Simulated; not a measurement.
# Sr₃MgPtO₆: 87Sr nuclear quadrupole resonance

Cell: a refined structure from the COD whose atoms were relaxed with PBE, the cell held.

```yaml
crystal:
  lattice:
    - [4.82160, 2.78375, 3.70373]
    - [-4.82160, 2.78375, 3.70373]
    - [0.00000, -5.56750, 3.70373]
  atoms:
    - { symbol: Sr, position: [0.61561, 0.88439, 0.25000] }
    - { symbol: Sr, position: [0.25000, 0.61561, 0.88439] }
    - { symbol: Sr, position: [0.88439, 0.25000, 0.61561] }
    - { symbol: Sr, position: [0.38439, 0.11561, 0.75000] }
    - { symbol: Sr, position: [0.75000, 0.38439, 0.11561] }
    - { symbol: Sr, position: [0.11561, 0.75000, 0.38439] }
    - { symbol: Mg, position: [0.25000, 0.25000, 0.25000] }
    - { symbol: Mg, position: [0.75000, 0.75000, 0.75000] }
    - { symbol: Pt, position: [0.00000, 0.00000, 0.00000] }
    - { symbol: Pt, position: [0.50000, 0.50000, 0.50000] }
    - { symbol: O, position: [0.28982, 0.96417, 0.09403] }
    - { symbol: O, position: [0.09403, 0.28982, 0.96417] }
    - { symbol: O, position: [0.96417, 0.09403, 0.28982] }
    - { symbol: O, position: [0.40597, 0.53583, 0.21018] }
    - { symbol: O, position: [0.53583, 0.21018, 0.40597] }
    - { symbol: O, position: [0.21018, 0.40597, 0.53583] }
    - { symbol: O, position: [0.71018, 0.03583, 0.90597] }
    - { symbol: O, position: [0.90597, 0.71018, 0.03583] }
    - { symbol: O, position: [0.03583, 0.90597, 0.71018] }
    - { symbol: O, position: [0.59403, 0.46417, 0.78982] }
    - { symbol: O, position: [0.46417, 0.78982, 0.59403] }
    - { symbol: O, position: [0.78982, 0.59403, 0.46417] }
```

Sites (sets of like atoms) are named by element and the number of their first atom in this list.

The numbers come from a DFT calculation (PBE, plane waves and PAW, scalar-relativistic, 420 eV cutoff, Γ-centred 3×3×3 k-points, Fermi–Dirac smearing 0.02 eV).

87Sr: I = 9/2, Q = 305.0 mb (year-2017 value). Static lattice, zero field.

Q: At which frequencies do the 87Sr NQR lines lie?

A: For I = 9/2 and η = 0 the lines are |C_Q|/24 times 1, 2, 3 and 4; η shifts the lowest up most. At large η the states mix, and weaker lines appear at sums of the main ones; lines under 5 % of the strongest are left out.

```
site             atoms  V_zz (10²¹ V/m²)  C_Q (MHz)     η        line frequencies (MHz)
  Sr  1, 2, 3, 4, 5, 6              3.71       27.4  0.25  1.67, 2.16, 3.38, 3.82, 4.54
```

Without spin–orbit coupling (the program notes it for Sr) the gradients can shift by some per cent, and by up to a factor of two, as the program warns.

Time and hardware: the run behind this (22 atoms in its input) took 46 s of wall time on one thread of Arm Neoverse V1. The command was `dft run input.yaml --threads 1 --pin off --max-ram 3072MiB --backend cpu --events-out ev --progress --plain --runs-dir out`. The host was shared, so the time is rough. The program was a development build.
